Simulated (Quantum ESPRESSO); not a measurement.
ZrS under changes of volume

One of the cells (18.088 Å³/atom); the others are scaled copies at fixed shape and fractional positions:

```
Zr S
1.0
     0.00000    2.62500    2.62500
     2.62500    0.00000    2.62500
     2.62500    2.62500    0.00000
Zr S
1 1
Cartesian
  0.0000 0.0000 0.0000
  2.6250 2.6250 2.6250
```

```yaml
Program: Quantum ESPRESSO 7.5
Functional: PBE
Potentials_or_basis: PseudoDojo 0.4 FR PBE standard
Cutoff: 898 eV
Density_cutoff: 3592 eV
k_mesh: 9 × 9 × 9
Occupations: fermi-dirac, width 0.05 eV
Spin: spin-orbit coupling, no magnetisation
```

```tsv
volume (Å³/atom)	energy over the lowest point (meV/atom)	pressure (GPa)
17.003	19.11	7.5
17.364	5.98	4.2
17.726	0.00	1.2
18.088	0.43	-1.5
18.450	?	?
18.811	17.88	-6.0
19.173	33.75	-7.9
```

What does the run at 18.450 Å³/atom give?

Energy over the lowest point 6.59 meV/atom; pressure -3.9 GPa.

Worked out: A Birch-Murnaghan fit of order 3 (a polynomial in V^(-2/3)) to the other rows has its minimum at 17.88 Å³/atom with B0 = V·E''(V) = 134 GPa and B' = 4.6. It gives 6.61 meV/atom at 18.450 Å³/atom, against the run's 6.59, and -dE/dV = -3.9 GPa, against -3.9.

Energies are extrapolated to zero smearing.

Run times: 7 timed runs behind this (PBE single point with spin-orbit coupling; inputs of 2 atoms) took 2.3 to 2.8 min of wall time each (median 2.7 min), on one thread of Arm Neoverse N1. Launch command: `OMP_NUM_THREADS=1 pw.x -in pw.in > pw.out`. The hosts were shared with other jobs, which can slow a run.
